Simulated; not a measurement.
The system is Bi.

```
Bi
1.0
    -1.98143    1.98143    1.98143
     1.98143   -1.98143    1.98143
     1.98143    1.98143   -1.98143
Bi
1
Direct
  0.00000 0.00000 0.00000
```

This isn't the form of Bi at room conditions, which is rhombohedral.

Base run:

* Program: an electronic-structure code
* Functional: PBEsol
* Potentials or basis: all-electron LAPW, scalar-relativistic
* Cutoff: 159 eV
* Density cutoff: 638 eV
* Basis error allowed: 0.001 eV/atom
* k mesh: 9 × 9 × 9
* Occupations: fermi-dirac, width 0.05 eV
* Spin: no spin polarisation

Its results: pressure -2.0 GPa.

**Question.** After a change of settings the same cell gave: pressure -1.0 GPa. Which change was it?
A. potentials or basis from all-electron LAPW, scalar-relativistic to all-electron PAW datasets made for the crystal
B. functional from PBEsol to LDA; occupations from fermi-dirac, width 0.05 eV to gaussian, width 0.05 eV
C. k mesh from 9 × 9 × 9 to 7 × 7 × 7
D. functional from PBEsol to LDA

**Answer.** C.

Caveats: the k mesh is thin for a metal, which can move the energy by tens of meV per atom (some runs).

Not every run made on this cell is shown here.

Timing: 9 timed runs behind this needed 3.6 to 16 s of wall time each (median 5.3 s), on one thread of Arm Neoverse V1 or Intel Xeon at 2.5 GHz (Skylake/Cascade Lake). Of these: LDA single point, 3.6 s; LDA band structure, 11 s. Each time covers all that its run computed. The hosts were shared with other jobs. The program was a development build.
